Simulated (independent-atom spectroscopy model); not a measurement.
**Li₂ZnSnSe₄: electron backscattering and penetration**

Material: Li₂ZnSnSe₄, density 4.362 g/cm³ (from a cell in the Crystallography Open Database). Monte Carlo simulation with 6000 electron tracks, free-atom Dirac elastic cross sections and the Joy-Luo stopping power; no straggling, secondaries or channelling.

Beam tilt 70° from the normal.

| beam (keV) | backscatter coefficient | mean exit energy / beam energy | depth holding 99 % of tracks (nm) | median deposition depth (nm) | radius holding 90 % of exits (nm) |
| --- | --- | --- | --- | --- | --- |
| 7 | 0.59 | 0.80 | 340 | 82 | 210 |
| 20 | 0.61 | 0.83 | 1900 | 500 | 1100 |
| 25 | 0.61 | 0.83 | 2700 | 710 | 1600 |

Run: 1.1 s of CPU time on 1 thread of Intel(R) Xeon(R) Processor @ 2.60GHz (shared host), peak memory 0.87 GiB.
